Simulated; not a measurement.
Band table of Li3Pb

```
Li Pb
1.0
     0.00000    3.34350    3.34350
     3.34350    0.00000    3.34350
     3.34350    3.34350    0.00000
Li Pb
3 1
Direct
  0.50000 0.50000 0.50000
  0.25000 0.25000 0.25000
  0.75000 0.75000 0.75000
  0.00000 0.00000 0.00000
```

Atoms are numbered in the order listed.

The cell is COD entry 1523128, as deposited and not checked against the literature; nothing was relaxed.

No spin–orbit coupling, which matters for the heavy atoms here.

The calculation used DFT, PBEsol, all-electron LAPW, scalar-relativistic.

Settings: a Γ-centred 11×11×11 k mesh, Fermi–Dirac smearing of 0.05 eV, basis error target 1 meV/atom, no spin polarisation.

Path points, in fractions of the reciprocal vectors: Γ (0.000, 0.000, 0.000), X (0.500, 0.000, 0.500), U (0.625, 0.250, 0.625), K (0.375, 0.375, 0.750), L (0.500, 0.500, 0.500), W (0.500, 0.250, 0.750). Levels in eV from the Fermi level; bands 15 to 25, counted from the lowest band of the run. The gap is zero.

```
# k(1/Å) point b15 b16 b17 b18 b19 b20 b21 b22 b23 b24 b25
0.000 Γ -16.21 -16.21 -16.21 -16.17 -16.17 -8.84 1.28 1.28 1.28 2.33 3.51
0.067 - -16.21 -16.21 -16.21 -16.17 -16.17 -8.83 1.12 1.19 1.19 2.52 3.50
0.134 - -16.21 -16.21 -16.21 -16.17 -16.17 -8.80 0.78 0.97 0.97 2.91 3.50
0.201 - -16.21 -16.21 -16.21 -16.17 -16.17 -8.76 0.40 0.69 0.69 3.35 3.50
0.268 - -16.21 -16.21 -16.21 -16.17 -16.17 -8.70 0.02 0.38 0.38 3.43 3.50
0.336 - -16.21 -16.20 -16.20 -16.17 -16.17 -8.62 -0.37 0.09 0.09 3.01 3.50
0.403 - -16.21 -16.20 -16.20 -16.18 -16.17 -8.53 -0.74 -0.19 -0.19 2.60 3.50
0.470 - -16.21 -16.20 -16.20 -16.18 -16.17 -8.43 -1.10 -0.45 -0.45 2.23 3.50
0.537 - -16.21 -16.20 -16.20 -16.18 -16.17 -8.33 -1.45 -0.67 -0.67 1.92 3.50
0.604 - -16.21 -16.19 -16.19 -16.18 -16.16 -8.22 -1.77 -0.87 -0.87 1.65 3.50
0.671 - -16.21 -16.19 -16.19 -16.18 -16.16 -8.12 -2.05 -1.03 -1.03 1.44 3.50
0.738 - -16.21 -16.19 -16.19 -16.18 -16.16 -8.02 -2.29 -1.15 -1.15 1.28 3.50
0.805 - -16.21 -16.19 -16.19 -16.18 -16.16 -7.95 -2.47 -1.24 -1.24 1.17 3.49
0.872 - -16.21 -16.19 -16.19 -16.18 -16.16 -7.90 -2.58 -1.30 -1.30 1.10 3.49
0.940 X -16.21 -16.19 -16.19 -16.18 -16.16 -7.89 -2.62 -1.32 -1.32 1.08 3.49
0.963 - -16.21 -16.19 -16.19 -16.18 -16.16 -7.89 -2.62 -1.33 -1.32 1.09 3.50
0.987 - -16.21 -16.19 -16.19 -16.18 -16.16 -7.89 -2.61 -1.35 -1.31 1.12 3.52
1.011 - -16.21 -16.19 -16.19 -16.18 -16.16 -7.89 -2.60 -1.39 -1.30 1.16 3.55
1.035 - -16.21 -16.19 -16.19 -16.18 -16.16 -7.89 -2.59 -1.45 -1.28 1.21 3.59
1.058 - -16.21 -16.19 -16.19 -16.18 -16.16 -7.89 -2.58 -1.51 -1.26 1.27 3.65
1.082 - -16.21 -16.19 -16.19 -16.18 -16.16 -7.89 -2.56 -1.58 -1.24 1.34 3.72
1.106 - -16.21 -16.19 -16.19 -16.18 -16.16 -7.89 -2.54 -1.66 -1.21 1.42 3.80
1.129 - -16.21 -16.19 -16.19 -16.18 -16.16 -7.89 -2.52 -1.74 -1.18 1.49 3.90
1.153 - -16.21 -16.19 -16.19 -16.18 -16.16 -7.89 -2.49 -1.82 -1.14 1.57 4.00
1.177 - -16.21 -16.19 -16.19 -16.18 -16.16 -7.89 -2.46 -1.90 -1.10 1.64 4.13
1.201 - -16.21 -16.19 -16.19 -16.18 -16.16 -7.89 -2.43 -1.98 -1.05 1.71 4.26
1.224 - -16.21 -16.19 -16.19 -16.18 -16.17 -7.90 -2.40 -2.05 -1.01 1.78 4.40
1.248 - -16.21 -16.19 -16.19 -16.18 -16.17 -7.90 -2.36 -2.13 -0.95 1.85 4.56
1.272 U -16.21 -16.19 -16.19 -16.18 -16.17 -7.91 -2.32 -2.19 -0.89 1.91 4.71
1.313 - -16.20 -16.19 -16.19 -16.18 -16.17 -7.91 -2.32 -2.19 -0.89 1.97 4.79
1.354 - -16.20 -16.19 -16.19 -16.18 -16.17 -7.91 -2.35 -2.14 -0.92 2.09 4.86
1.395 - -16.20 -16.19 -16.19 -16.18 -16.17 -7.92 -2.38 -2.07 -0.98 2.26 4.83
1.436 - -16.20 -16.19 -16.19 -16.18 -16.17 -7.92 -2.41 -1.99 -1.06 2.47 4.61
1.477 - -16.20 -16.20 -16.19 -16.18 -16.17 -7.92 -2.43 -1.92 -1.14 2.70 4.32
1.518 - -16.20 -16.20 -16.19 -16.18 -16.17 -7.92 -2.45 -1.86 -1.21 2.90 4.07
1.560 - -16.20 -16.20 -16.19 -16.18 -16.17 -7.92 -2.45 -1.83 -1.23 3.00 3.96
1.601 - -16.20 -16.20 -16.19 -16.18 -16.17 -7.92 -2.45 -1.86 -1.21 2.90 4.07
1.642 - -16.20 -16.20 -16.19 -16.18 -16.17 -7.92 -2.43 -1.92 -1.14 2.70 4.32
1.683 - -16.20 -16.19 -16.19 -16.18 -16.17 -7.92 -2.41 -1.99 -1.06 2.47 4.61
1.724 - -16.20 -16.19 -16.19 -16.18 -16.17 -7.92 -2.38 -2.07 -0.98 2.26 4.83
1.765 - -16.20 -16.19 -16.19 -16.18 -16.17 -7.91 -2.35 -2.14 -0.92 2.09 4.86
1.806 - -16.20 -16.19 -16.19 -16.18 -16.17 -7.91 -2.32 -2.19 -0.89 1.97 4.79
1.847 K -16.21 -16.19 -16.19 -16.18 -16.17 -7.91 -2.32 -2.19 -0.89 1.91 4.71
1.918 - -16.20 -16.19 -16.19 -16.18 -16.17 -7.93 -2.36 -2.18 -0.70 2.07 5.14
1.990 - -16.20 -16.19 -16.19 -16.17 -16.17 -7.98 -2.45 -2.01 -0.47 2.22 5.14
2.061 - -16.20 -16.20 -16.19 -16.17 -16.17 -8.04 -2.48 -1.81 -0.22 2.36 4.72
2.132 - -16.20 -16.20 -16.20 -16.17 -16.17 -8.11 -2.42 -1.59 0.06 2.49 4.35
2.203 - -16.20 -16.20 -16.20 -16.17 -16.17 -8.20 -2.28 -1.34 0.35 2.61 4.03
2.274 - -16.20 -16.20 -16.20 -16.17 -16.17 -8.30 -2.06 -1.06 0.64 2.71 3.78
2.346 - -16.20 -16.20 -16.20 -16.17 -16.17 -8.41 -1.77 -0.76 0.91 2.80 3.62
2.417 - -16.21 -16.20 -16.20 -16.17 -16.17 -8.51 -1.42 -0.44 1.12 2.86 3.59
2.488 - -16.21 -16.21 -16.20 -16.17 -16.17 -8.60 -1.00 -0.10 1.25 2.88 3.69
2.559 - -16.21 -16.21 -16.21 -16.17 -16.17 -8.68 -0.53 0.26 1.31 2.87 3.78
2.630 - -16.21 -16.21 -16.21 -16.17 -16.17 -8.75 -0.02 0.61 1.32 2.82 3.66
2.701 - -16.21 -16.21 -16.21 -16.17 -16.17 -8.80 0.51 0.93 1.30 2.71 3.57
2.773 - -16.21 -16.21 -16.21 -16.17 -16.17 -8.83 1.02 1.18 1.29 2.50 3.52
2.844 Γ -16.21 -16.21 -16.21 -16.17 -16.17 -8.84 1.28 1.28 1.28 2.33 3.51
2.902 - -16.21 -16.21 -16.21 -16.17 -16.17 -8.83 1.07 1.26 1.26 2.45 3.54
2.960 - -16.21 -16.21 -16.21 -16.17 -16.17 -8.81 0.65 1.21 1.21 2.61 3.64
3.018 - -16.21 -16.21 -16.21 -16.17 -16.17 -8.78 0.17 1.13 1.13 2.69 3.77
3.076 - -16.21 -16.21 -16.21 -16.17 -16.17 -8.73 -0.32 1.04 1.04 2.71 3.86
3.134 - -16.21 -16.21 -16.21 -16.17 -16.17 -8.68 -0.78 0.94 0.94 2.71 3.81
3.193 - -16.21 -16.21 -16.21 -16.17 -16.17 -8.61 -1.22 0.85 0.85 2.70 3.65
3.251 - -16.21 -16.20 -16.20 -16.17 -16.17 -8.54 -1.63 0.76 0.76 2.68 3.46
3.309 - -16.20 -16.20 -16.20 -16.17 -16.17 -8.46 -2.00 0.69 0.69 2.66 3.27
3.367 - -16.20 -16.20 -16.20 -16.17 -16.17 -8.38 -2.33 0.62 0.62 2.64 3.10
3.425 - -16.20 -16.20 -16.20 -16.17 -16.17 -8.31 -2.61 0.57 0.57 2.62 2.95
3.483 - -16.20 -16.20 -16.20 -16.17 -16.17 -8.25 -2.83 0.53 0.53 2.61 2.83
3.541 - -16.20 -16.20 -16.20 -16.17 -16.17 -8.20 -3.00 0.50 0.50 2.60 2.75
3.599 - -16.20 -16.20 -16.20 -16.17 -16.17 -8.16 -3.10 0.49 0.49 2.59 2.70
3.658 L -16.20 -16.20 -16.20 -16.17 -16.17 -8.15 -3.14 0.48 0.48 2.59 2.68
3.705 - -16.20 -16.20 -16.20 -16.17 -16.17 -8.15 -3.13 0.41 0.45 2.62 2.70
3.752 - -16.20 -16.20 -16.20 -16.17 -16.17 -8.14 -3.11 0.21 0.36 2.65 2.77
3.800 - -16.20 -16.20 -16.20 -16.17 -16.17 -8.12 -3.08 -0.06 0.23 2.67 2.87
3.847 - -16.20 -16.20 -16.20 -16.17 -16.17 -8.11 -3.03 -0.34 0.07 2.70 3.00
3.895 - -16.20 -16.20 -16.20 -16.17 -16.17 -8.08 -2.98 -0.63 -0.12 2.74 3.14
3.942 - -16.20 -16.20 -16.19 -16.17 -16.17 -8.05 -2.91 -0.90 -0.32 2.78 3.28
3.990 - -16.20 -16.20 -16.19 -16.17 -16.17 -8.02 -2.82 -1.16 -0.53 2.83 3.43
4.037 - -16.20 -16.20 -16.19 -16.17 -16.17 -7.99 -2.73 -1.39 -0.73 2.88 3.58
4.085 - -16.20 -16.20 -16.19 -16.17 -16.17 -7.96 -2.63 -1.59 -0.94 2.93 3.74
4.132 - -16.20 -16.20 -16.19 -16.18 -16.17 -7.94 -2.51 -1.76 -1.13 2.97 3.89
4.180 - -16.20 -16.20 -16.19 -16.18 -16.17 -7.91 -2.39 -1.89 -1.33 3.02 4.03
4.227 - -16.20 -16.20 -16.19 -16.18 -16.17 -7.90 -2.26 -1.99 -1.50 3.05 4.16
4.274 - -16.20 -16.20 -16.19 -16.18 -16.17 -7.88 -2.14 -2.05 -1.65 3.07 4.26
4.322 W -16.20 -16.20 -16.19 -16.18 -16.17 -7.88 -2.07 -2.07 -1.73 3.08 4.29
4.356 - -16.20 -16.20 -16.19 -16.18 -16.17 -7.88 -2.14 -2.00 -1.72 3.02 4.37
4.389 - -16.20 -16.20 -16.19 -16.18 -16.17 -7.88 -2.21 -1.93 -1.71 2.86 4.55
4.423 - -16.20 -16.19 -16.19 -16.18 -16.17 -7.88 -2.27 -1.86 -1.69 2.66 4.76
4.456 - -16.20 -16.19 -16.19 -16.18 -16.17 -7.88 -2.33 -1.78 -1.66 2.44 4.56
4.490 - -16.20 -16.19 -16.19 -16.18 -16.17 -7.88 -2.38 -1.71 -1.63 2.23 4.38
4.523 - -16.21 -16.19 -16.19 -16.18 -16.16 -7.88 -2.43 -1.64 -1.59 2.02 4.20
4.557 - -16.21 -16.19 -16.19 -16.18 -16.16 -7.88 -2.47 -1.57 -1.55 1.83 4.05
4.590 - -16.21 -16.19 -16.19 -16.18 -16.16 -7.88 -2.51 -1.51 -1.50 1.65 3.91
4.624 - -16.21 -16.19 -16.19 -16.18 -16.16 -7.88 -2.54 -1.46 -1.46 1.49 3.78
4.658 - -16.21 -16.19 -16.19 -16.18 -16.16 -7.88 -2.57 -1.41 -1.41 1.35 3.68
4.691 - -16.21 -16.19 -16.19 -16.18 -16.16 -7.88 -2.59 -1.38 -1.37 1.24 3.60
4.725 - -16.21 -16.19 -16.19 -16.18 -16.16 -7.89 -2.60 -1.34 -1.34 1.15 3.54
4.758 - -16.21 -16.19 -16.19 -16.18 -16.16 -7.89 -2.61 -1.32 -1.32 1.10 3.51
4.792 X -16.21 -16.19 -16.19 -16.18 -16.16 -7.89 -2.62 -1.32 -1.32 1.08 3.49
```

Run time: the run behind this (4 atoms in its input) took 12 s (wall time) on one thread of Intel Xeon 6975P-C (Granite Rapids), with a peak memory of 0.42 GiB. The command was `dft run input.yaml --threads 1 --pin off --max-ram 4096MiB --backend cpu --events-out ev --progress --plain --runs-dir out`. The host was shared, so the time is rough. The program was a development build.
